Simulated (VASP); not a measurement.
The system is ScAl.

```xyz
2
Lattice="3.3703 0.0000 0.0000 0.0000 3.3703 0.0000 0.0000 0.0000 3.3703" Properties=species:S:1:pos:R:3 pbc="T T T"
Sc    1.6852    1.6852    1.6852
Al    0.0000    0.0000    0.0000
```

The cell comes from a database or a generator and needn't be the stable form of this composition.

* Program: VASP 6.6.1
* Task: relaxation of cell and atoms
* Functional: revPBE
* Potentials or basis: VASP PAW PBE potentials, release 64 (Sc_sv, Al)
* Cutoff: 600 eV
* k mesh: 8 × 8 × 8
* Occupations: fermi-dirac, width 0.05 eV
* Spin: no spin polarisation

At the start: pressure 2.3 GPa; volume 19.14 Å³/atom.

**Question.** Where does the relaxation end?

**Answer.** Over 3 steps the energy falls by 3.9 meV/atom and the volume is 19.71 Å³/atom (+2.9 %); space group Pm-3m (No. 221, to 0.05 Å).

Step by step:
| step | energy change (eV) | largest force (eV/Å) | pressure (GPa) | volume (Å³) |
| --- | --- | --- | --- | --- |
| 1 | 0.0000 | 0.0000 | 2.28 | 38.28 |
| 2 | -0.0069 | 0.0000 | -0.73 | 39.81 |
| 3 | -0.0078 | 0.0000 | 0.01 | 39.41 |

Final structure:
```cif
data_structure
_symmetry_space_group_name_H-M 'P 1'
_symmetry_Int_Tables_number 1
_cell_length_a 3.4031
_cell_length_b 3.4031
_cell_length_c 3.4031
_cell_angle_alpha 90.000
_cell_angle_beta 90.000
_cell_angle_gamma 90.000
_cell_volume 39.41
loop_
_atom_site_label
_atom_site_type_symbol
_atom_site_fract_x
_atom_site_fract_y
_atom_site_fract_z
_atom_site_occupancy
Sc1 Sc 0.50000 0.50000 0.50000 1
Al1 Al 0.00000 0.00000 0.00000 1
```

Caveat: the PAW data sets were made with another functional, which shifts forces and pressure a little.

Timing: the revPBE cell relaxation behind this (2 atoms in its input) took 33 s (wall time) on one MPI rank of Intel Xeon Platinum 8488C (Sapphire Rapids). Launch command: `mpirun -np 1 vasp_std > vasp.out`. The host was shared with other jobs.
